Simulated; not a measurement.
# CuF2 (I4/mmm): density of states with PBEsol

Aim: the density of states of CuF2 with PBEsol.

Everything below comes from runs of the program. Logs are shortened: lines on timing, memory, paths and dates and some standing lists are left out, and cuts for length are marked.

**1. Starting point**

Symmetry: I4/mmm, No. 139, tetragonal system. The conventional cell has a = 3.733 Å, b = 3.733 Å, c = 11.934 Å, α = 90.00°, β = 90.00°, γ = 90.00°. Cu (site symmetry 4/mmm) has 4 F at 1.87 Å as nearest neighbours. Around F (site symmetry mmm) lie 2 Cu at 1.87 Å.

The cell comes from a database or a generator and needn't be the stable form of this composition.

**2. Density of states, PBEsol**

Input file input.yaml:

```yaml
crystal:
  lattice:
    - [-1.866399, 1.866399, 5.966931]
    - [1.866399, -1.866399, 5.966931]
    - [1.866399, 1.866399, -5.966931]
  atoms:
    - { symbol: Cu, position: [0.0, 0.0, 0.0] }
    - { symbol: F, position: [0.0, 0.5, 0.5] }
    - { symbol: F, position: [0.5, 0.0, 0.5] }
hamiltonian:
  xc: pbesol
  pseudopotentials: { kind: paw }
kpoints:
  mp_grid: { grid: [8, 8, 8] }
scf:
  occupations: { method: fermi_dirac, width: 0.05 }
  n_extra_bands: 7
output:
  forces: true
  stress: true
  eigenvalues: true
  dos: { projected: false, de: 0.05, nscf_kmesh: { grid: [12, 12, 12] } }
```

Potentials or basis: built-in PAW.

Run with:

```console
$ dft run input.yaml --threads 2 --pin off --max-ram 5632MiB --backend cpu --events-out ev --progress --plain --runs-dir out
```

What it wrote:

```text
Warning: RAYON_NUM_THREADS=2 ignored (pool sized by the plan → 2); use --threads N
basis.fft_grid_basis auto: the FFT boxes are laid along the combinations [[1, 0, 1], [0, 1, 1], [0, 0, 1]] of the cell's own vectors, 3.733, 3.733 and 6.525 Å long. The dense box has 25×25×45 points. Along the cell's own vectors, as sized, it would have 45×45×45, 3.24 times as many. Of the 16 symmetry operations that the crystal satisfies within crystal.symmetry.tolerance (time reversal apart; of a slab, those that keep its plane) the dense box along the cell's own vectors carries 16, and the one as laid loses 12 of those. basis.fft_grid_basis: typed keeps the cell's own vectors: state it where this run's energies or levels are differenced outside the engine with another run's, or held beside a run that keeps those vectors.
scf.n_extra_bands = 7 over 17 filled bands (N_el = 33.0): the run solves 24 bands
Engine: dft, aarch64-unknown-linux-gnu
Pseudopotentials: kind: paw
Pseudopotential: Cu, paw, valence charge 19, recommended cutoff 420 eV (normal), Cu.paw
Pseudopotential: F, paw, valence charge 7, recommended cutoff 420 eV (normal), F.paw
Functional definition: PBEsol
  exchange = pbesol_x
  correlation = pbesol_c
Crystal: 3 atoms, lattice volume = 83.142 Å³
Basis set: ecut = 420 eV, 1591 PW (Γ), FFT grids on a1+a3, a2+a3, a3, exchange–correlation on 50×50×90 points (8 copies of the dense FFT grid, shifted against one another)
Bands: 24, of which v1, the nominal top of the filled ones, is band 17 counted from 1 (16 counted from 0)
Symmetry: 16 space group operations
Space group: I4/mmm (ITA 139), of the structure as read, at distance tolerance 4.4e-5 Å
k-points: 59 of 512
Non-local potential: Cu, projectors of the file, l = 0: 3, l = 1: 2, l = 2: 3, l = 3: 1
Non-local potential: F, projectors of the file, l = 0: 2, l = 1: 2, l = 2: 1
PAW form: soft (Blöchl's): semilocal exchange-correlation on the pseudo side does not see the compensation charge
PAW frozen core: Cu, regenerated for the run's functional, and the local potential with it (the file was generated under x = pbe(κ = 0.804, μ = 0.2195149727645171), c = pbe(β = 0.06672455060314922))
PAW frozen core: F, regenerated for the run's functional, and the local potential with it (the file was generated under x = pbe(κ = 0.804, μ = 0.2195149727645171), c = pbe(β = 0.06672455060314922))
PAW one-centre angular grid: Cu, 590 points (default); XC on 64 Gauss nodes
PAW one-centre angular grid: F, 110 points (default); XC on 64 Gauss nodes
Initial density: superposition of atomic densities (neutral atoms: chi_scale 0, normalization atom), corrected by the library's trained network
Initial wavefunctions: pseudopotential atomic-orbital guess
Functional: x = pbesol(κ = 0.804, μ = 0.12345679012345678), c = pbesol(β = 0.046)
SCF iter   1: F=—  HF=-8188.092231 eV  |F-HF|=—  |Δ(HF+E_count)|=         —  Δρ=9.79e-3  dr2=3.99e-2  ethr=1.77e-3  ⟨swp⟩=6.0  Hψ=7143  notcnv=0  defer=18
preconditioner: auto → LDOS  [metal: Δε(μ)=0.112 eV  Ē_g=15.663 eV  σ=0.050 eV  W_gap=0.44  n_scr=20 (ndim 8)  ℏωp=20.4 eV  f_vac=0.575  D(μ)=1.53/eV (n_scr^D=10)  β→1.0]
SCF iter   2: F=—  HF=-8188.107825 eV  |F-HF|=—  |Δ(HF+E_count)|=   1.56e-2  Δρ=1.26e-2  dr2=6.53e-2  ethr=1.21e-4  ⟨swp⟩=2.1  Hψ=3159  notcnv=0  defer=151
SCF iter   3: F=—  HF=-8188.082565 eV  |F-HF|=—  |Δ(HF+E_count)|=   2.53e-2  Δρ=1.86e-3  dr2=1.46e-3  ethr=1.21e-4  ⟨swp⟩=2.1  Hψ=2509  notcnv=0  defer=151
SCF iter   4: F=—  HF=-8188.082061 eV  |F-HF|=—  |Δ(HF+E_count)|=   5.04e-4  Δρ=3.39e-4  dr2=5.31e-5  ethr=4.44e-6  ⟨swp⟩=2.0  Hψ=2353  notcnv=0  defer=151
SCF iter   5: F=—  HF=-8188.082000 eV  |F-HF|=—  |Δ(HF+E_count)|=   6.15e-5  Δρ=2.02e-4  dr2=2.22e-5  ethr=1.61e-7  ⟨swp⟩=2.1  Hψ=1581  notcnv=0  defer=151
SCF iter   6: F=—  HF=-8188.082000 eV  |F-HF|=—  |Δ(HF+E_count)|=   1.76e-7  Δρ=3.54e-5  dr2=6.37e-7  ethr=6.73e-8  ⟨swp⟩=2.0  Hψ=1539  notcnv=0  defer=151
SCF iter   7: F=-8188.082001 eV  HF=-8188.082001 eV  |F-HF|=5.83e-9  |Δ(HF+E_count)|=   1.55e-6  Δρ=2.86e-6  dr2=3.05e-9  ethr=3.03e-10  ⟨swp⟩=8.6  Hψ=6693  notcnv=0
SCF 1 converged in 7 iterations: F = -8188.082001 eV  dr2 = 3.05e-9
NSCF: frozen V_eff on 163 k-points
SCF converged after 7 iterations
Free energy (F): -8188.082001 eV
Harris-Foulkes:  -8188.082001 eV  (|F-HF|=5.83e-9)
Internal energy: -8188.070532 eV  (E = F + TS)
E sigma→0 (E₀):  -8188.076266 eV
Entropy (-TS):   -0.011469 eV (-3.823 meV/atom)
Fermi energy:    -1.410993 eV
--- Per-component energies (eV) ---
  E_band       = -832.119174
  E_kinetic    = 705.240008
  E_local      = -10343.740878  (includes V_loc(G=0)·N_el)
  E_nonlocal   = 541.774893
  E_hartree    = 4578.134874
  E_xc         = -242.277484
  E_vxc        = -312.814157  (∫ρ·V_xc dr)
  E_paw        = -2012.792244  (= ΣΔE_a)
  E_vpaw       = -578.856380  (= ΣTr[D̂ρ^β])
  E_aug_tail   = 0.004128  (compensation charges beyond the density's cutoff)
  E_ewald      = -1414.704915
  E_core_change = 0.291087  (= ΣΔE_core)
  E_smearing   = -0.011469  (= −TS)
  E_closure    = -0.000000  (closes the sum)
  Σ components = -8188.082001   (vs F -8188.082001, Δ=0.00e0)
--- Forces (eV/Å), atoms counted from 1 ---
  atom   1  Cu    -0.00000000     0.00000000    -0.00000000
  atom   2  F      0.00000000     0.00000000     0.00000000
  atom   3  F      0.00000000     0.00000000     0.00000000
  max |Σ_I F_I| component: 9.07e-30 eV/Å
--- Stress (GPa, compression-positive) ---
       -1.834446       0.000000       0.000000
        0.000000      -1.834446       0.000000
        0.000000       0.000000      -0.019031
  P = ⅓ Tr σ = -1.2293 GPa (-12.293 kbar)
--- Band table (eV; the first three rows and the last of 59) ---
  k-point 0: bands = ["-112.9418", "-70.7171", "-70.7171", "-69.9740", "-23.9095", "-23.1877", "-6.5572", "-6.5572", "-5.1504", "-4.0651", "-3.8482", "-3.8482", "-3.3907", "-2.9912", "-2.9912", "-2.9060", "-2.7984", "2.3016", "6.2154", "6.7958", "11.0863", "13.1722", "13.5885", "13.5885"]
  k-point 1: bands = ["-112.9418", "-70.7172", "-70.7172", "-69.9740", "-23.8352", "-23.2151", "-6.8730", "-6.7430", "-5.1712", "-4.6221", "-4.3465", "-3.9212", "-2.9214", "-2.8441", "-2.7299", "-2.7169", "-2.2888", "2.8093", "6.3001", "7.1864", "10.8901", "11.1606", "12.1937", "12.9444"]
  k-point 2: bands = ["-112.9418", "-70.7174", "-70.7174", "-69.9740", "-23.6495", "-23.2801", "-7.6019", "-7.1575", "-5.6102", "-5.2096", "-4.7967", "-3.6913", "-2.6203", "-2.4832", "-2.4398", "-2.3275", "-1.1767", "4.0621", "6.4242", "8.1580", "9.8458", "10.7001", "10.7806", "11.2880"]
  k-point 58: bands = ["-112.9418", "-70.7171", "-70.7171", "-69.9740", "-23.9095", "-23.1878", "-6.5576", "-6.5576", "-5.1707", "-4.0642", "-3.8487", "-3.8487", "-3.3907", "-2.9909", "-2.9909", "-2.9060", "-2.7854", "3.0004", "3.9859", "9.9081", "10.6124", "12.3890", "13.2521", "13.2521"]
```

dos.tsv:

```text
# E-E_F[eV]	g_bin_mean(E)[states/eV]	N(E)
# format = dft-dos/2
# fermi_ev = -1.453265
# fermi_mp_grid = 12 12 12
# fermi_mp_shift = 0 0 0
# nscf_kmesh_grid = 12 12 12
# nscf_kmesh_shift = 0 0 0
# tetrahedron_fermi_ev = -1.440290
# g_bin_mean(E): the states in a bin one row spacing wide, centred on E, divided by that spacing. States that the method places at a single energy (under output.dos.method: tetrahedron, those of a tetrahedron whose four corners have one energy) are counted whole in the row whose bin holds that energy (on the edge of two bins, in the lower row). The sum of g_bin_mean over a run of rows, times the row spacing, is the number of states from half a spacing under the first of them to half a spacing over the last (a plain sum, not the trapezoid rule).
-111.988551	0.000000e0	0.000000e0
-111.938551	0.000000e0	0.000000e0
-111.888551	0.000000e0	0.000000e0
-111.838551	0.000000e0	0.000000e0
-111.788551	0.000000e0	0.000000e0
-111.738551	0.000000e0	0.000000e0
[... 2556 lines left out ...]
16.111449	0.000000e0	4.800000e1
16.161449	0.000000e0	4.800000e1
```

Wall time 5.9 s (2 threads of Arm Neoverse V2, shared host); peak memory 0.41 GiB.

What came out:

| Quantity | Value |
| --- | --- |
| Free energy | -8188.0820 eV |
| Pressure | -1.2 GPa |
| Band gap on the k mesh | none (metal or under the smearing width) |
| Density of states at the Fermi level | 0.97 states/eV per cell |

States per cell in windows of 1 eV (zero at the Fermi level; states under -8 eV left out):
```csv
from (eV),total
-8.0,0.04
-7.0,1.55
-6.0,2.01
-5.0,1.30
-4.0,4.45
-3.0,2.26
-2.0,4.68
-1.0,4.63
0.0,0.72
1.0,0.36
2.0,0.00
3.0,0.01
4.0,0.33
5.0,0.57
6.0,1.13
7.0,1.80
```

Caveat: the pressure holds a Pulay correction of +0.3 GPa for the finite cutoff; an odd number of electrons without spin polarisation forces a metal; a magnetic or distorted state may lie lower; the run has no spin polarisation; semilocal functionals often make such compounds metallic where correlation or magnetic order opens a gap, which also shifts bond lengths; the PAW data sets come from PBE, with cores solved anew for the run's functional, which leaves a small shift of forces and pressure; the density of states is complete only up to the lowest level of the last band computed.
